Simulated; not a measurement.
**V on a Si site in SiO2**

Level of theory: PBE, collinear spin, scalar-relativistic; plane waves to 420 eV (PAW set soft_2), k-mesh 2×2×2 shifted by half a step.

The relaxed host crystal (Kohn–Sham gap 5.74 eV over the whole zone):

```
CELL_PARAMETERS angstrom
-2.51315 2.51315 3.68586
2.51315 -2.51315 3.68586
2.51315 2.51315 -3.68586
ATOMIC_POSITIONS crystal
Si 0.00000 0.00000 0.00000
Si 0.75000 0.25000 0.50000
O 0.37500 0.21748 0.34248
O 0.96748 0.62500 0.84248
O 0.78252 0.12500 0.15752
O 0.87500 0.03252 0.65752
```

Supercell of 24 atoms, rows of the matrix [[-1,1,0],[-1,-1,-2],[-1,-1,0]] times the cell vectors; V on a Si site at (0.000, 0.000, 0.000) in fractions of the cell above. Atoms are relaxed at the host's cell; charged cells sit in a uniform background. The cell loses 1 of its 8 Si, so this is a heavily doped crystal.

Distances from the V atom (Å), by shell of the perfect crystal:

| shell | perfect crystal | charge +1 | charge 0 |
| --- | --- | --- | --- |
| 4 O | 1.63 | 1.71 | 1.78 |
| 4 Si | 3.12 | 3.22 | 3.17 |

| charge | moment of the cell (μB) | moment on V (μB) | gap of the cell on the mesh (eV) | carriers |
| --- | --- | --- | --- | --- |
| +1 | 0.00 | 0.00 | 3.02 | none in the bands |
| 0 | 1.00 | 0.71 | 0.37 | none in the bands |

On this mesh the host's own supercell has a gap of 6.68 eV.

Question: Which charge does the defect take as the Fermi level crosses the gap?

Answer: Charge-transition levels, with point-charge and potential-alignment terms: (+1/0) lies 2.51 eV above the valence band top. Lowest charge for a Fermi level at the valence band top: +1, at mid gap: 0, at the conduction band bottom: 0 (among the charges +1, 0).

Formation energy of the neutral defect: 2.09 eV, taking atoms from and to the elements' standard states (no corrections for gases), so it belongs to those chemical potentials alone.

Caveats: at charge +1: net starting moment lost; semilocal functionals make gaps too small, which shifts levels too; small supercell, so energies and levels can be off by tenths of an eV; the atoms kept the symmetry of the start, so a distorted state could lie lower; the program doubts the potential alignment, as is usual in cells this small.

Run times: 6 of the runs behind this took 1.4 to 30 s of wall time each (median 11 s), on 8 threads of Arm Neoverse V2. Among them: PBE single point (24 atoms), 1.4 s; PBE cell relaxation (6 atoms), 7 s; PBE relaxation (2 runs, 24 atoms), 16 to 17 s each; PBE phonon run, 30 s. Launch command: `dft run input.yaml --threads 8 --pin off --max-ram 16384MiB --backend cpu --events-out ev --progress --plain --runs-dir out`. This isn't a like-for-like benchmark. The machines were shared, so the times are rough. The program was a development build.
